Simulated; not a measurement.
# Pd on a Sn site + Sn on a Pd site in YbSn2Pd, calculated

Level of theory: PBE, no spin polarisation, scalar-relativistic; plane waves to 420 eV (PAW set soft_2), k-mesh 3×3×2 shifted by half a step.

The relaxed host crystal (no gap at this level of theory):

```
Yb Sn Pd
1.0
     2.23191   -5.62875    0.00000
     2.23191    5.62875    0.00000
     0.00000    0.00000    7.42762
Yb Sn Pd
2 4 2
Direct
  0.57188 0.42812 0.75000
  0.42812 0.57188 0.25000
  0.86133 0.13867 0.54185
  0.13867 0.86133 0.04185
  0.13867 0.86133 0.45815
  0.86133 0.13867 0.95815
  0.30141 0.69859 0.75000
  0.69859 0.30141 0.25000
```

Supercell of 32 atoms, rows of the matrix [[1,1,-1],[1,1,1],[1,-1,0]] times the cell vectors; Pd on a Sn site at (0.861, 0.139, 0.542); Sn on a Pd site at (0.301, -0.301, 1.750) in fractions of the cell above. Atoms are relaxed at the host's cell, from a start shaken by 0.03 Å near the defect.

Q: How does the lattice relax around the defect?

A: Distances from the Pd atom (Å), by shell of the perfect crystal:

```csv
shell,perfect crystal,"relaxed, charge 0"
1 Sn,2.80,2.76
2 Pd,2.82 (2.80 to 2.84),3.02 (2.89 to 3.15)
1 Sn,3.09,2.94
1 Sn,3.18,2.80
```

| charge | gap of the cell on the mesh (eV) |
| --- | --- |
| 0 | 0.00 |

Formation energy of the neutral defect: 1.20 eV; no atoms are exchanged with the outside, so it hangs on no chemical potential.

Relaxed cell at charge 0:

```
YbSn2Pd Pd_Sn+Sn_Pd charge 0
1.0
     4.4638    0.0000   -7.4276
     4.4638    0.0000    7.4276
     0.0000  -11.2575    0.0000
Yb Pd Sn
8 8 16
Direct
  0.8860 0.6299 0.0799
  0.1261 0.8797 0.5855
  0.3722 0.1151 0.0756
  0.6248 0.3745 0.5647
  0.1258 0.3748 0.9212
  0.3392 0.6306 0.4217
  0.6268 0.8765 0.9281
  0.8914 0.1355 0.4271
  0.9534 0.5148 0.3853
  0.8784 0.6229 0.7975
  0.3755 0.1252 0.8049
  0.6050 0.3643 0.2861
  0.1282 0.3738 0.1991
  0.3754 0.6274 0.6950
  0.6318 0.8722 0.2066
  0.8772 0.1266 0.6998
  0.2299 0.7674 0.8554
  0.5062 0.0363 0.3674
  0.7316 0.2724 0.8630
  0.2320 0.2754 0.6421
  0.4822 0.5204 0.1261
  0.7283 0.7713 0.6375
  0.9738 0.0276 0.1265
  0.0176 0.4783 0.6243
  0.2832 0.7168 0.1238
  0.5248 0.9840 0.6410
  0.7796 0.2391 0.1466
  0.7440 0.6999 0.3702
  0.0194 0.9765 0.8597
  0.2775 0.2462 0.3678
  0.5251 0.4820 0.8559
  0.1243 0.8577 0.3083
```

Caveats: 4f shell without a U, which puts 4f levels too near the Fermi level; small supercell, so energies and levels can be off by tenths of an eV; one random start near the defect, so other minima are possible.

Wall-clock times, where recorded: PBE single point (32 atoms), 7.4 s; PBE cell relaxation (8 atoms), 33 s; PBE relaxation (32 atoms), 3.3 min. They ran on 8 threads of Intel Xeon 6975P-C (Granite Rapids). Launch command: `dft run input.yaml --threads 8 --pin off --max-ram 14336MiB --backend cpu --events-out ev --progress --plain --runs-dir out`. This isn't a like-for-like benchmark. The machines were shared with other jobs. The program was a development build.
